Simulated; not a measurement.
**TiNi: a single-point run**

Wanted: a converged single-point run for TiNi, and a check of what comes out. The structure is shown as the input types it.

Computed with an electronic-structure code (DFT, PBE, PAW with the program's default frozen-core files, scalar-relativistic, unless a step's input says otherwise).

**Experimental background.**

The values concern the monoclinic martensite of NiTi. The cell comes from Rietveld refinement of synchrotron X-ray data taken at 100 K on gas-atomized Ni50.1Ti49.9 powder: the monoclinic angle β is 97.58°, and the edges measure 4.6543 Å along c, 4.1152 Å along b (the unique axis) and 2.8804 Å along a [1]. The refinement included 0.8% Ti₂Ni; a further broad feature could be fitted almost equally well as R phase or as orthorhombic B19, and its significance was left unclear [1]. The last digits of the cell are therefore a poor test of a calculation.

For the electric field gradient at Ti, a lineshape fit to the wide-line spectrum of the same composition at 4 K gives ⁴⁷ν_Q = 775 kHz and η = 0.60 [1]. An earlier report, quoted there, has 750 kHz with the same η [1]. Here ν_Q = 3eQV_zz/[2I(2I−1)h] with I = 5/2, so it must be multiplied by 20/3 to give eQV_zz/h. The comparison is one of magnitude, since such a spectrum does not fix the sign of V_zz.

The Ti shift from the 4 K fit is 2820 ppm relative to liquid TiCl₄, against an earlier 2700 ppm, converted to the same standard [1]. It combines Knight and chemical shifts, so a computed spin contribution alone is not comparable. The two results differ by 120 ppm.

Sources

[1] "NMR study of Ni50+xTi50-x Strain-Glass" (2023, arXiv:2307.15312)

The runs below aren't set against these values.

### 1 The starting structure

It takes space group P2_1/m (No. 11, monoclinic). Conventional cell: a = 2.884 Å, b = 4.106 Å, c = 4.667 Å, α = 90.00°, β = 97.94°, γ = 90.00°. Around Ti (site symmetry m) lie 7 Ni at 2.51 to 2.62 Å and 4 Ti at 2.88 to 2.99 Å. Ni (site symmetry m) has 7 Ti at 2.51 to 2.62 Å and 4 Ni at 2.61 to 2.88 Å as nearest neighbours.

As a file:

```xyz
4
Lattice="2.8837 0.0000 0.0000 0.0000 4.1062 0.0000 -0.6446 0.0000 4.6227" Properties=species:S:1:pos:R:3 pbc="T T T"
Ti    0.7230    3.0796    3.3209
Ti    1.5161    1.0266    1.3017
Ni    2.2402    1.0266    3.8146
Ni   -0.0011    3.0796    0.8080
```

### 2 The calculation

input.yaml reads:

```yaml
crystal:
  lattice:
    - [2.8837, 0.0, 0.0]
    - [0.0, 4.1062, 0.0]
    - [-0.6445746915, 0.0, 4.6226773873]
  atoms:
    - { symbol: Ti, position: [0.4113, 0.75, 0.7184] }
    - { symbol: Ti, position: [0.5887, 0.25, 0.2816] }
    - { symbol: Ni, position: [0.9613, 0.25, 0.8252], spin: 1.5 }
    - { symbol: Ni, position: [0.0387, 0.75, 0.1748], spin: 1.5 }
magnetization:
  spin_polarized: true
kpoints:
  mp_grid: { grid: [10, 7, 6] }
scf:
  lower_state_search: "off"
  max_iter: 100
hamiltonian:
  xc: pbe
  pseudopotentials: { kind: paw }
output:
  forces: true
  stress: true
  eigenvalues: true
  populations: true
```

Launch:

```bash
dft run input.yaml --threads 2 --pin off --max-ram 6144MiB --backend cpu --events-out ev --progress --plain --runs-dir out
```

What it wrote:

```text
Error: YAML parse error: `scf.occupations.method` is required: fixed only where the cell keeps a band gap throughout the run, explicit beside scf.occupations.values (under evaluate: without them), else a smearing such as fermi_dirac (scf.occupations.width is optional; its entry in the input reference gives the default)
```

Wall time 0.03 s (2 threads of Intel Xeon Platinum 8488C (Sapphire Rapids), shared host); peak memory 0.033 GiB.

### 3 What went wrong

The program refused the input before any cycle. It says: «`scf.occupations.method` is required: fixed only where the cell keeps a band gap throughout the run, explicit beside scf.occupations.values (under evaluate: without them) ...»

Look at the input: scf.occupations.method is missing; scf.occupations.width is missing. The input leaves out something that has no default.

The cure: set scf.occupations.method to fermi_dirac and scf.occupations.width to 0.08.

### 4 Again, with the input mended

Besides the cure, the input differs in scf.max_iter.

Changes to input.yaml since step 2:

```diff
@@ -15,4 +15,4 @@
 scf:
+  occupations: { method: fermi_dirac, width: 0.08 }
   lower_state_search: "off"
-  max_iter: 100
 hamiltonian:
```

Launch:

```bash
dft run input.yaml --threads 2 --pin off --max-ram 6144MiB --backend cpu --events-out ev --progress --plain --runs-dir out
```

The main lines of its log:

```text
[...]
Basis set: ecut = 420 eV, 1059 PW (Γ), exchange–correlation on 40×60×64 points (8 copies of the dense FFT grid, shifted against one another)
[...]
Magnetic group: BNS 11.50 (UNI 57), of the structure as read, at distance tolerance 3.8e-5 Å
k-points: 128 of 420
[...]
SCF iter   1: F=—  HF=-16681.937435 eV  |F-HF|=—  |Δ(HF+E_count)|=         —  Δρ=1.70e-1 (↑6.45e-2 ↓1.70e-1)  dr2=1.72e1  dr2_m=5.26e0  M=0.422 μB ∫|m|=0.668 μB  β_m=0.30  ethr=3.10e-3  ⟨swp⟩=4.0  Hψ=29565  notcnv=0
preconditioner: auto → Kerker (q_TF=auto, 2.770 Å⁻¹)  [metal: Δε(μ)=0.013 eV  Ē_g=5.434 eV  σ=0.080 eV  W_gap=0.04  n_scr=20 (ndim 8)  ℏωp=26.6 eV  f_vac=0.000  D(μ)=2.48/eV (n_scr^D=24)]
[...]
SCF iter   2: F=—  HF=-16680.808718 eV  |F-HF|=—  |Δ(HF+E_count)|=    1.13e0  Δρ=1.08e-1 (↑1.08e-1 ↓2.49e-2)  dr2=3.69e0  dr2_m=1.52e0  M=0.659 μB ∫|m|=1.147 μB  β_m=0.30  ethr=3.10e-3  ⟨swp⟩=4.0  Hψ=22795  notcnv=0  defer=63
[...]
SCF iter  20: F=-16680.416326 eV  HF=-16680.416326 eV  |F-HF|=4.00e-11  |Δ(HF+E_count)|=   4.06e-9  Δρ=5.25e-7 (↑4.47e-7 ↓5.25e-7)  dr2=7.82e-11  dr2_m=8.57e-11  M=-0.000 μB ∫|m|=0.000 μB  β_m=0.86  ethr=1.50e-11  ⟨swp⟩=1.8  Hψ=25772  notcnv=0
SCF iter  21: F=-16680.416326 eV  HF=-16680.416326 eV  |F-HF|=1.09e-11  |Δ(HF+E_count)|=  1.71e-10  Δρ=8.98e-8 (↑8.70e-8 ↓8.98e-8)  dr2=2.65e-12  dr2_m=2.58e-12  M=-0.000 μB ∫|m|=0.000 μB  ethr=1.00e-12  ⟨swp⟩=1.3  Hψ=24064  notcnv=0
[...]
SCF converged after 21 iterations
Magnetization: -0.0000 μB (30.0000 up, 30.0000 down)
[...]
Free energy (F): -16680.416326 eV
[...]
E sigma→0 (E₀):  -16680.376620 eV
[...]
Fermi energy:    15.886803 eV
[...]
  P = ⅓ Tr σ = 0.8397 GPa (8.397 kbar)
[...]
```

Run time: 28 s. Hardware: 2 threads of Intel Xeon Platinum 8488C (Sapphire Rapids), shared host; peak memory 0.73 GiB.

### 5 Outcome

```
                           quantity                      value
                          first try                    refused
                              cause   required setting missing
                         second try   converged, 21 SCF cycles
energy (zero set by the potentials)             -16680.4163 eV
                           pressure                   0.84 GPa
                    gap on the mesh  none (metal on this mesh)
                      largest force                 0.142 eV/Å
```

**Reading.** The mended input goes through in 21 SCF cycles. The largest force in the second run is 0.142 eV/Å, so the atoms are not at their relaxed places.
